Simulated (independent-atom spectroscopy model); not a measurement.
**YbNi₂P₂: photoelectron survey**

Material: YbNi₂P₂, density 8.541 g/cm³ (from a cell in the Crystallography Open Database). Simulated survey. Each area is atoms × Dirac-Hartree-Slater cross section × dipole angular factor (unpolarised light) × TPP-2M mean free path, with flat transmission and tabulated elemental binding energies, so there are no chemical shifts. The TPP-2M gap parameter is set to 0, which shortens the paths if the solid is an insulator. The tabulated P 2p energy lies about 5 eV above that of elemental phosphorus, near the values of phosphates. At this photon energy non-dipole terms are ignored and TPP-2M is extrapolated. Listed are full shells bound by more than 14 eV, with kinetic energy above 150 eV and area above 1 % of the strongest (a doublet is listed only if both partners pass the cuts on binding and kinetic energy, and then whole if its stronger partner passes 1 %); Auger lines and the 2s levels of N, O and F are left out, and shallow levels are bands in real solids.

Input settings:

```yaml
task: "xps"
elements: ["Yb", "Ni", "P"]
counts: [1, 2, 2]
density: 8.541   # g/cm^3
photon_energy: 9251.7   # eV
source_analyser_angle: 45   # deg
valence_electrons: 38
tpp_gap_parameter: 0.0   # eV
```

Conditions: photon energy 9251.7 eV, 45° between source and analyser.

```
binding energy (eV)  assignment  relative intensity
               24.1    Yb 5p3/2                 2.9
               30.3    Yb 5p1/2                 1.9
               52.0       Yb 5s                 2.2
               66.2    Ni 3p3/2                 3.2
               68.0    Ni 3p1/2                 1.8
              110.8       Ni 3s                 6.6
              182.4    Yb 4d5/2                12.5
              189.3        P 2s                 4.5
              191.2    Yb 4d3/2                 9.3
              339.7    Yb 4p3/2                23.4
              388.7    Yb 4p1/2                14.3
              480.5       Yb 4s                13.2
              852.7    Ni 2p3/2                22.9
              870.0    Ni 2p1/2                12.5
             1008.6       Ni 2s                41.6
             1528.0    Yb 3d5/2                56.7
             1576.0    Yb 3d3/2                41.9
             1950.0    Yb 3p3/2                91.7
             2145.5        P 1s                55.3
             2173.0    Yb 3p1/2                53.4
             2398.0       Yb 3s                42.9
             8333.0       Ni 1s               100.0
```

Task: How do the shares of the listed intensity compare with the atomic fractions?

Result: Yb: 59.6 % of the intensity, 20.0 % of the atoms; Ni: 30.7 % of the intensity, 40.0 % of the atoms; P: 9.7 % of the intensity, 40.0 % of the atoms. Subshell cross sections and mean free paths differ from peak to peak.
